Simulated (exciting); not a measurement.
# AlAs (F-43m) in exciting: reference runs

Reference runs on AlAs: the cell as given.

All numbers are computed with exciting sodium; they aren't measurements. Logs are shortened: lines on timing, memory, paths and dates and some standing lists are left out, and cuts for length are marked.

**1. Starting point**

Symmetry: F-43m, No. 216, cubic system. The conventional cell has a = 5.661 Å, b = 5.661 Å, c = 5.661 Å, α = 90.00°, β = 90.00°, γ = 90.00°. Around As (site symmetry -43m) lie 4 Al at 2.45 Å. Around Al (site symmetry -43m) lie 4 As at 2.45 Å.

**2. Single point, PBE**

Input file input.xml:

```xml
<input>
  <title>AlAs</title>
  <structure speciespath="./" tshift="false">
    <crystal scale="1">
      <basevect>0.000000000000 5.348680823141 5.348680823141</basevect>
      <basevect>5.348680823141 0.000000000000 5.348680823141</basevect>
      <basevect>5.348680823141 5.348680823141 0.000000000000</basevect>
    </crystal>
    <species speciesfile="As.xml" rmt="2">
      <atom coord="0.750000000000 0.750000000000 0.750000000000"/>
    </species>
    <species speciesfile="Al.xml" rmt="2">
      <atom coord="0.000000000000 0.000000000000 0.000000000000"/>
    </species>
  </structure>
  <groundstate do="fromscratch" ngridk="8 8 8" rgkmax="9" gmaxvr="14" lmaxapw="10" lmaxmat="10" lmaxvr="8" xctype="GGA_PBE" stype="Fermi Dirac" swidth="0.00183747" nempty="10" ValenceRelativity="iora*" epsengy="1e-05" epspot="1e-05" maxscl="60" tforce="true" outputlevel="normal"/>
  <properties>
    <chargedensityplot>
      <plot3d>
        <box grid="21 21 21">
          <origin coord="0 0 0"/>
          <point coord="1 0 0"/>
          <point coord="0 1 0"/>
          <point coord="0 0 1"/>
        </box>
      </plot3d>
    </chargedensityplot>
    <elfplot>
      <plot3d>
        <box grid="21 21 21">
          <origin coord="0 0 0"/>
          <point coord="1 0 0"/>
          <point coord="0 1 0"/>
          <point coord="0 0 1"/>
        </box>
      </plot3d>
    </elfplot>
    <exccplot>
      <plot3d>
        <box grid="21 21 21">
          <origin coord="0 0 0"/>
          <point coord="1 0 0"/>
          <point coord="0 1 0"/>
          <point coord="0 0 1"/>
        </box>
      </plot3d>
    </exccplot>
  </properties>
</input>
```

Potentials or basis: all-electron LAPW+lo, shipped species files, valence relativity iora*.

Command:

```console
$ OMP_NUM_THREADS=1 exciting_smp
```

INFO.OUT:

```text
================================================================================
EXCITING SODIUM started
[... 10 lines left out ...]

 Lattice vectors (cartesian) :
      0.0000000000      5.3486808231      5.3486808231
      5.3486808231      0.0000000000      5.3486808231
      5.3486808231      5.3486808231      0.0000000000

 Reciprocal lattice vectors (cartesian) :
     -0.5873584081      0.5873584081      0.5873584081
      0.5873584081     -0.5873584081      0.5873584081
      0.5873584081      0.5873584081     -0.5873584081

 Unit cell volume                           :     306.0342570188
 Brillouin zone volume                      :       0.8105308728

 Species :    1 (As)
     parameters loaded from                 :    As.xml
     name                                   :    arsenic
     nuclear charge                         :     -33.00000000
     electronic charge                      :      33.00000000
     atomic mass                            :  136573.72190000
     muffin-tin radius                      :       2.00000000
     # of radial points in muffin-tin       :     350

     atomic positions (lattice) :
       1 :   0.75000000  0.75000000  0.75000000

 Species :    2 (Al)
     parameters loaded from                 :    Al.xml
     name                                   :    aluminium
     nuclear charge                         :     -13.00000000
     electronic charge                      :      13.00000000
     atomic mass                            :   49184.33493000
     muffin-tin radius                      :       2.00000000
     # of radial points in muffin-tin       :     300

     atomic positions (lattice) :
       1 :   0.00000000  0.00000000  0.00000000

 Total number of atoms per unit cell        :       2

 Spin treatment                             :    spin-unpolarised

 Number of Bravais lattice symmetries       :      48
 Number of crystal symmetries               :      24

 k-point grid                               :       8    8    8
 Total number of k-points                   :      43
 k-point set is reduced with crystal symmetries

 R^MT_min * |G+k|_max (rgkmax)              :       9.00000000
 Species with R^MT_min                      :       1 (As)
 Maximum |G+k| for APW functions            :       4.50000000
 Maximum |G| for potential and density      :      14.00000000

 G-vector grid sizes                        :      36    36    36
 Total number of G-vectors                  :   14211

 Maximum angular momentum used for
     APW functions                          :      10
     computing H and O matrix elements      :      10
     potential and density                  :       8
     inner part of muffin-tin               :       2

 Total nuclear charge                       :     -46.00000000
 Total electronic charge                    :      46.00000000
 Total core charge                          :      22.00000000
 Total valence charge                       :      24.00000000

 Number of empty states                     :      10
 Total number of valence states             :      23

 Maximum Hamiltonian size                   :     510
 Maximum number of plane-waves              :     489
 Total number of local-orbitals             :      21

 Exchange-correlation type                  :      20
[... 23 lines left out ...]
+ SCF iteration number :    1                                                  +
++++++++++++++++++++++++++++++++++++++++++++++++++++++++++++++++++++++++++++++++
 Total energy                               :     -2506.84340125
 _______________________________________________________________
 Fermi energy                               :         0.17581902
 Kinetic energy                             :      2553.31742537
 Coulomb energy                             :     -4957.57341814
 Exchange energy                            :      -100.47279977
 Correlation energy                         :        -2.11460871

 DOS at Fermi energy (states/Ha/cell)       :         0.00000008

 Electron charges :
     core                                   :        22.00000000
     core leakage                           :         0.00297343
     valence                                :        24.00000000
     interstitial                           :         4.59965916
     charge in muffin-tin spheres :
                  atom     1    As          :        30.56686919
                  atom     2    Al          :        10.83347166
     total charge in muffin-tins            :        41.40034084
     total charge                           :        46.00000000

 Estimated fundamental gap                  :         0.07038693
        valence-band maximum at    1      0.0000  0.0000  0.0000
     conduction-band minimum at   27      0.5000  0.5000  0.0000

++++++++++++++++++++++++++++++++++++++++++++++++++++++++++++++++++++++++++++++++
+ SCF iteration number :    2                                                  +
++++++++++++++++++++++++++++++++++++++++++++++++++++++++++++++++++++++++++++++++
 Total energy                               :     -2505.19404174
 _______________________________________________________________
 Fermi energy                               :         0.18049888
 Kinetic energy                             :      2554.41575564
 Coulomb energy                             :     -4957.06079371
 Exchange energy                            :      -100.43402449
 Correlation energy                         :        -2.11497918

 DOS at Fermi energy (states/Ha/cell)       :         0.00000062

 Electron charges :
     core                                   :        22.00000000
     core leakage                           :         0.00297650
     valence                                :        24.00000000
     interstitial                           :         4.63911333
     charge in muffin-tin spheres :
                  atom     1    As          :        30.50064420
                  atom     2    Al          :        10.86024247
     total charge in muffin-tins            :        41.36088667
     total charge                           :        46.00000000
[... 406 lines left out ...]
++++++++++++++++++++++++++++++++++++++++++++++++++++++++++++++++++++++++++++++++
+ SCF iteration number :   15                                                  +
++++++++++++++++++++++++++++++++++++++++++++++++++++++++++++++++++++++++++++++++
 Total energy                               :     -2503.95473121
 _______________________________________________________________
 Fermi energy                               :         0.18741378
 Kinetic energy                             :      2555.29814229
 Coulomb energy                             :     -4956.72858930
 Exchange energy                            :      -100.40839835
 Correlation energy                         :        -2.11588586

 DOS at Fermi energy (states/Ha/cell)       :         0.00000755

 Electron charges :
     core                                   :        22.00000000
     core leakage                           :         0.00295846
     valence                                :        24.00000000
     interstitial                           :         4.68889724
     charge in muffin-tin spheres :
                  atom     1    As          :        30.42835896
                  atom     2    Al          :        10.88274379
     total charge in muffin-tins            :        41.31110276
     total charge                           :        46.00000000

 Estimated fundamental gap                  :         0.05332541
        valence-band maximum at    1      0.0000  0.0000  0.0000
     conduction-band minimum at   27      0.5000  0.5000  0.0000

 RMS change in effective potential (target) :  0.246982E-08  ( 0.100000E-04)
 Absolute change in total energy   (target) :  0.568074E-06  ( 0.100000E-04)
 Charge distance                   (target) :  0.710119E-09  ( 0.100000E-04)
 Abs. change in max-nonIBS-force   (target) :   0.00000      ( 0.500000E-04)

++++++++++++++++++++++++++++++++++++++++++++++++++++++++++++++++++++++++++++++++
| Convergency criteria checked for the last 2 iterations                       +
| Convergence targets achieved. Performing final SCF iteration                 +
++++++++++++++++++++++++++++++++++++++++++++++++++++++++++++++++++++++++++++++++
 Total energy                               :     -2503.95473148
 _______________________________________________________________
 Fermi energy                               :         0.18741378
 Kinetic energy                             :      2555.29814224
 Coulomb energy                             :     -4956.72858950
 Exchange energy                            :      -100.40839836
 Correlation energy                         :        -2.11588586

 DOS at Fermi energy (states/Ha/cell)       :         0.00000755

 Electron charges :
     core                                   :        22.00000000
     core leakage                           :         0.00295846
     valence                                :        24.00000000
     interstitial                           :         4.68889724
     charge in muffin-tin spheres :
                  atom     1    As          :        30.42835896
                  atom     2    Al          :        10.88274379
     total charge in muffin-tins            :        41.31110276
     total charge                           :        46.00000000

 Estimated fundamental gap                  :         0.05332541
        valence-band maximum at    1      0.0000  0.0000  0.0000
     conduction-band minimum at   27      0.5000  0.5000  0.0000

++++++++++++++++++++++++++++++++++++++++++++++++++++++++++++++++++++++++++++++++
+ Self-consistent loop stopped                                                 +
++++++++++++++++++++++++++++++++++++++++++++++++++++++++++++++++++++++++++++++++
 STATE.OUT is written

--------------------------------------------------------------------------------
- Writing atomic positions and forces                                          -
--------------------------------------------------------------------------------

 Atomic positions (lattice) :
 atom     1  As  :     0.75000000    0.75000000    0.75000000
 atom     2  Al  :     0.00000000    0.00000000    0.00000000

 Total atomic forces including IBS (cartesian) :
 atom     1  As  :     0.00000000    0.00000000    0.00000000
 atom     2  Al  :    -0.00000000   -0.00000000   -0.00000000

 Atomic force components including IBS (cartesian) :
 atom     1  As  :    -0.00000000   -0.00000000   -0.00000000   HF force
                 :     0.00000000   -0.00000000    0.00000000   core correction
                 :    -0.00000000    0.00000000   -0.00000000   IBS correction
 atom     2  Al  :     0.00000000    0.00000000    0.00000000   HF force
                 :    -0.00000000    0.00000000   -0.00000000   core correction
                 :     0.00000000   -0.00000000    0.00000000   IBS correction

********************************************************************************
* Groundstate module stopped                                                   *
********************************************************************************

================================================================================
| EXCITING SODIUM stopped                                                      =
================================================================================
```

It took 2.9 min on 1 thread of Intel Xeon Platinum 8488C (Sapphire Rapids), shared host; peak memory 0.15 GiB.

What came out:

```yaml
Free_energy: -68136.0793 eV
Band_gap_on_the_k_mesh: 1.45 eV, indirect (least direct gap 2.05 eV)
All_electrons_inside_the_program's_atomic_spheres: As 30.43; Al 10.88 (radii As 2.0, Al 2.0 bohr)
```
